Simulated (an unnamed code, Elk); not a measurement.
## MgS: levels with and without spin–orbit coupling

```
CELL_PARAMETERS angstrom
0.00000 2.60165 2.60165
2.60165 0.00000 2.60165
2.60165 2.60165 0.00000
ATOMIC_POSITIONS crystal
Mg 0.00000 0.00000 0.00000
S 0.50000 0.50000 0.50000
```

Atom numbers follow the list: Mg1, S2.

The cell is COD entry 9008672, as deposited and not checked against the literature; nothing was relaxed.

Methods: DFT, PBE, all-electron APW+lo, Dirac cores, scalar-relativistic bands (Elk 11.2.3 with local patches); DFT, PBE, all-electron APW+lo, Dirac cores, scalar-relativistic bands with second-variational spin-orbit coupling (Elk 11.2.3 with local patches).

Settings: a Γ-centred 8×8×8 k mesh, Fermi–Dirac smearing of 0.0272 eV, R·Kmax = 8 on the mean sphere radius, lmax = 10, no spin polarisation; local orbitals for empty d or f shells were added to the species files; the unnamed code's LAPW agrees with Elk's plain run of this crystal within 0.15 eV in the gap (where the two part, Elk's levels and gaps are left out).

Levels between -4 and 3 eV, each run counted from its own valence-band top. Scalar levels are listed once for both spins; with the coupling every spinor state is counted. Levels near the edges of the range can cross them.

Q: At Γ (0.000, 0.000, 0.000) the scalar-relativistic levels are 0.00 (×3). What are they with spin–orbit coupling?

A: -0.09 (×2), 0.00 (×4).

Q: At L (0.500, 0.500, 0.500) the scalar-relativistic levels are -0.59 (×2). What are they with spin–orbit coupling?

A: -0.65 (×2), -0.59 (×2).

Q: Without the coupling the gap is 2.79 eV, indirect from Γ to X (0.5, 0, 0.5). And with it?

A: 2.76 eV, indirect from Γ to X (0.5, 0, 0.5).

Wall-clock times with 2 atoms in the input: unnamed code, 5.9 s on one thread (processor not recorded). Some hosts were shared, so the times are rough. The unnamed code was a development build.
